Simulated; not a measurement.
Energy ranking of InCl₂ structures

Theory: DFT PBE, scalar-relativistic, plane waves, PAW. All cells share a 420 eV cutoff and Γ-centred k meshes spaced at most 0.3 Å⁻¹ (0.19 for metals, 2π included).

All energies are static (0 K, no zero-point motion). Larger cells and other orderings weren't all tried, so the list isn't exhaustive. The k mesh leaves about 4 meV/atom of noise in metals. No dispersion correction is applied, so the spacing between layers, chains or molecules is poorly fixed, and with it the volume and density (InCl2 Pmmn, InCl2 P6_3/mmc). No run is spin-polarised.

```
#                            started from         space group  atoms  V (Å³/atom)  ΔE (meV/atom)  gap on mesh (eV)
1                           database cell       Pnna (No. 52)     24         34.5              0              2.98
2  sites of a reported B2Ru cell, changed       Pmmn (No. 59)      6         33.2            259              0.00
3                     2H molybdenite type  P6_3/mmc (No. 194)      6         31.6            316              0.00
```

The lowest structure: Space group Pnna (No. 52), orthorhombic, a = 7.729 Å, b = 10.431 Å, c = 10.271 Å. In on Wyckoff site c (4 atoms of the primitive cell) is coordinated by 4 Cl at 2.40 Å; In on Wyckoff site d (4 atoms of the primitive cell) is coordinated by 8 Cl at 3.31–3.48 Å; Cl on Wyckoff site e (8 atoms of the primitive cell) has 1 In at 2.40 Å; around Cl on Wyckoff site e (8 atoms of the primitive cell) lie 1 In at 2.40 Å. Its energy against the elements is -1.066 eV/atom. The zero of energy is the lowest elemental structures computed at the same level (Cl₂ as a molecule); no fitted shifts are applied.

```cif
data_structure
_symmetry_space_group_name_H-M 'Pnna'
_symmetry_Int_Tables_number 52
_cell_length_a 7.7289
_cell_length_b 10.4310
_cell_length_c 10.2715
_cell_angle_alpha 90.000
_cell_angle_beta 90.000
_cell_angle_gamma 90.000
_cell_volume 828.09
loop_
_atom_site_label
_atom_site_type_symbol
_atom_site_symmetry_multiplicity
_atom_site_Wyckoff_symbol
_atom_site_fract_x
_atom_site_fract_y
_atom_site_fract_z
_atom_site_occupancy
In1 In 4 c 0.25000 0.00000 0.18013 1
In2 In 4 d 0.68962 0.25000 0.25000 1
Cl1 Cl 8 e 0.99843 0.03919 0.31188 1
Cl2 Cl 8 e 0.33581 0.18159 0.05184 1
```

The second: Space group Pmmn (No. 59), orthorhombic, a = 4.096 Å, b = 7.381 Å, c = 6.587 Å. In has 6 Cl at 2.80–2.84 Å; around Cl lie 3 In at 2.80–2.84 Å.

Time and hardware: 7 of the runs behind this took 5.9 s to 3 min of wall time each (median 33 s), on 1 to 4 threads of various AMD EPYC and Intel Xeon processors (where recorded). Among them: PBE relaxation (2 atoms), 20 s on one thread; PBE cell relaxation (4 runs), 33 s to 3 min each on 1 to 4 threads. Launch command of the longest: `dft run input.yaml --threads 1 --pin off --max-ram 2560MiB --backend cpu --events-out ev --progress --plain --runs-dir out`. Each time covers all that its run computed. Some hosts were shared, and the program was a development build.
